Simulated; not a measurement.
**Spin-resolved density of states of MnSe (Fm-3m)**

Geometry: a structure as deposited in COD (the entry's cell lengths or inner coordinates differ somewhat from later room-temperature determinations); nothing is relaxed.

Settings: PBE, 11×11×11 k mesh, Fermi–Dirac smearing of 0.03 eV. LAPW is all-electron LAPW. Site moments are integrated in spheres about the atoms.

The run was typed so:

```yaml
crystal:
  lattice:
    - [0.0, 2.72, 2.72]
    - [2.72, 0.0, 2.72]
    - [2.72, 2.72, 0.0]
  atoms:
    - { symbol: Mn, position: [0.0, 0.0, 0.0], spin: 4.3 }
    - { symbol: Se, position: [0.5, 0.5, 0.5] }
magnetization:
  spin_polarized: true
kpoints:
  mp_grid: { grid: [11, 11, 11] }
scf:
  occupations: { method: fermi_dirac, width: 0.03 }
  lower_state_search: "off"
hamiltonian:
  xc: pbe
  pseudopotentials: { kind: all_electron, lapw: { basis_error: 0.0005 } }
output:
  forces: true
  stress: true
  eigenvalues: false
  populations: true
  dos: { projected: true, de: 0.1, e_range: [-8, 5] }
```

Command: `dft run input.yaml --threads 1 --pin off --max-ram 3072MiB --backend cpu --events-out ev --progress --plain --runs-dir out`

Task: Give the density of states by spin, smoothed by a Gaussian of 0.15 eV.

Result: 
| E − E_F (eV) | majority (states/eV/cell) | minority (states/eV/cell) |
| --- | --- | --- |
| -7.00 | 0.00 | 0.00 |
| -6.60 | 0.16 | 0.00 |
| -6.20 | 0.48 | 0.02 |
| -5.80 | 1.02 | 0.25 |
| -5.40 | 0.54 | 0.73 |
| -5.00 | 0.75 | 0.94 |
| -4.60 | 2.30 | 0.31 |
| -4.20 | 1.50 | 0.52 |
| -3.80 | 0.71 | 0.66 |
| -3.40 | 1.66 | 1.05 |
| -3.00 | 3.98 | 1.85 |
| -2.60 | 2.18 | 0.71 |
| -2.20 | 0.96 | 0.30 |
| -1.80 | 0.88 | 0.12 |
| -1.40 | 0.84 | 0.02 |
| -1.00 | 0.67 | 0.00 |
| -0.60 | 0.58 | 0.05 |
| -0.20 | 0.55 | 0.26 |
| 0.20 | 0.30 | 0.72 |
| 0.60 | 0.04 | 1.97 |
| 1.00 | 0.06 | 3.96 |
| 1.40 | 0.09 | 3.06 |
| 1.80 | 0.13 | 1.15 |
| 2.20 | 0.17 | 0.79 |
| 2.60 | 0.24 | 0.58 |
| 3.00 | 0.42 | 0.18 |
| 3.40 | 0.75 | 0.18 |
| 3.80 | 0.50 | 0.31 |
| 4.20 | 0.13 | 0.58 |
Site moments (μB): Mn1 4.43, Se2 0.14. Cell moment 4.75 μB.

Löwdin populations of d and f shells (filled inner shells left out):

```tsv
shell	up	down
Mn1 3d	4.92	0.52
```

The runs typed with the search for lower states off end where their start leads. None of this fixes the real material's magnetic order: only patterns that fit the cell were computed, at zero temperature, with a functional that can overstate moments.

Timing: the run behind this (2 atoms in its input) took 38 s on one thread of Arm Neoverse V2, with a peak memory of 0.49 GiB. The host was shared, so the time is rough. The program was a development build.
